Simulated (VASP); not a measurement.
**EuSn3 under changes of volume**

One of the cells (27.578 Å³/atom); the others are scaled copies at fixed shape and fractional positions:

```xyz
4
Lattice="4.7960 0.0000 0.0000 0.0000 4.7960 0.0000 0.0000 0.0000 4.7960" Properties=species:S:1:pos:R:3 pbc="T T T"
Eu    0.0000    0.0000    0.0000
Sn    2.3980    0.0000    2.3980
Sn    2.3980    2.3980    0.0000
Sn    0.0000    2.3980    2.3980
```

The cell comes from a database or a generator and needn't be the stable form of this composition.

* Program: VASP 6.6.1
* Functional: PBE
* Potentials or basis: VASP PAW PBE potentials, release 64 (Eu, Sn_d)
* Cutoff: 520 eV
* k mesh: 6 × 6 × 6
* Occupations: fermi-dirac, width 0.05 eV
* Spin: collinear spin, ferromagnetic start
* Starting moments: [7.0, 0.0, 0.0, 0.0] μB

| volume (Å³/atom) | energy over the lowest point (meV/atom) | pressure (GPa) | moment (μB per cell) |
| --- | --- | --- | --- |
| 25.415 | ? | ? | ? |
| 25.956 | 9.90 | 2.6 | 6.82 |
| 26.497 | 3.03 | 1.4 | 6.82 |
| 27.578 | 0.00 | -0.6 | 6.82 |
| 28.119 | 3.11 | -1.4 | 6.83 |
| 28.660 | 8.80 | -2.1 | 6.84 |

**Question.** What does the run at 25.415 Å³/atom give?

**Answer.** Energy over the lowest point 20.95 meV/atom; pressure 3.9 GPa; moment 6.82 μB per cell.

Worked out: A Birch-Murnaghan fit of order 3 (a polynomial in V^(-2/3)) to the other rows has its minimum at 27.28 Å³/atom with B0 = V·E''(V) = 47 GPa and B' = 4.9. It gives 20.96 meV/atom at 25.415 Å³/atom, against the run's 20.95, and -dE/dV = 3.9 GPa, against 3.9. A parabola through the other rows of the moment, of slope -0.0155 μB per Å³/atom there, extrapolates to 6.83 μB, against the run's 6.82.

Energies are extrapolated to zero smearing.

Caveats: without U or exact exchange the f levels are misplaced, which can close gaps and shift moments and volumes.

Timing: 6 timed runs behind this (PBE equation of state; inputs of 4 atoms) needed 2.4 to 3 min of wall time each (median 2.8 min), on one MPI rank of Intel Xeon Platinum 8488C (Sapphire Rapids). Launch command: `mpirun -np 1 vasp_std > vasp.out`. The hosts were shared with other jobs, which can slow a run.
